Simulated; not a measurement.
Te2Mo:

```
Te Mo
1.0
     3.51820    0.00000    0.00000
    -1.75910    3.04685    0.00000
     0.00000    0.00000   13.97360
Te Mo
4 2
Direct
  0.66667 0.33333 0.37900
  0.33333 0.66667 0.87900
  0.66667 0.33333 0.12100
  0.33333 0.66667 0.62100
  0.66667 0.33333 0.75000
  0.33333 0.66667 0.25000
```

Base run:

```yaml
Program: an electronic-structure code
Functional: LDA
Potentials_or_basis: all-electron LAPW, scalar-relativistic
Cutoff: 241 eV
Density_cutoff: 965 eV
Basis_error_allowed: 0.002 eV/atom
k_mesh: 9 × 9 × 2
Occupations: fermi-dirac, width 0.05 eV
Spin: no spin polarisation
```

Its results: band gap on the k mesh 0.76 eV, indirect (least direct gap 1.03 eV); pressure -3.0 GPa; largest force 0.289 eV/Å.

The run is repeated on the same cell with these changes: functional from LDA to r2SCAN. What comes out?

Band gap on the k mesh 0.89 eV, indirect (least direct gap 1.13 eV); pressure 2.2 GPa; largest force 0.079 eV/Å.

r2SCAN gives the wider gap, since meta-GGAs in the generalised Kohn-Sham scheme recover part of the derivative discontinuity.

Caveats: spin-orbit coupling is left out, which moves the levels of the heavy elements.

A k mesh can miss the band edges.

Not every run made on this cell is shown here.

Wall time of the runs with 6 atoms in the input: LDA band structure, 56 s; r2SCAN band structure, 68 s. They ran on 4 threads of AMD EPYC 7R43 (Zen 3). This isn't a like-for-like benchmark. The hosts were shared, so the times are rough. The program was a development build.
